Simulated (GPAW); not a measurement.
The system is KAlO3.

```xyz
5
Lattice="3.8670 0.0000 0.0000 0.0000 3.8670 0.0000 0.0000 0.0000 3.8670" Properties=species:S:1:pos:R:3 pbc="T T T"
K     0.0000    0.0000    0.0000
Al    1.9335    1.9335    1.9335
O     0.0000    1.9335    1.9335
O     1.9335    0.0000    1.9335
O     1.9335    1.9335    0.0000
```

The cell comes from a database or a generator and needn't be the stable form of this composition.

| Quantity | Value |
| --- | --- |
| Program | GPAW 26.7.0 |
| Task | relaxation of cell and atoms |
| Functional | PBEsol |
| Potentials or basis | PAW data sets generated in the run's folder for this functional |
| Cutoff | 800 eV |
| Basis | pw |
| k mesh | 7 × 7 × 7 |
| Occupations | fermi-dirac, width 0.05 eV |
| Spin | no spin polarisation |

At the start: pressure -5.2 GPa; volume 11.57 Å³/atom.

**Question.** How do energy, volume and symmetry change on relaxing?

**Answer.** Over 4 steps the energy falls by 7.8 meV/atom and the volume is 11.08 Å³/atom (-4.2 %); space group Pm-3m (No. 221, to 0.05 Å).

Step by step:
```csv
step,energy change (eV),largest force (eV/Å),pressure (GPa),volume (Å³)
1,0.0000,0.0000,-5.16,57.83
2,-0.0055,0.0000,-4.81,57.64
3,-0.0386,0.0000,0.32,55.28
4,-0.0389,0.0000,-0.01,55.42
```

Final structure:
```
CELL_PARAMETERS angstrom
3.81257 0.00000 0.00000
0.00000 3.81257 0.00000
0.00000 0.00000 3.81257
ATOMIC_POSITIONS crystal
K 0.00000 0.00000 0.00000
Al 0.50000 0.50000 0.50000
O 0.00000 0.50000 0.50000
O 0.50000 0.00000 0.50000
O 0.50000 0.50000 0.00000
```

Caveat: the real-space grid changes only in steps as the cell moves.

Time and hardware: the PBEsol cell relaxation behind this (5 atoms in its input) took 81 s on one thread of Arm Neoverse V2. The host was shared with other jobs, which can slow a run.
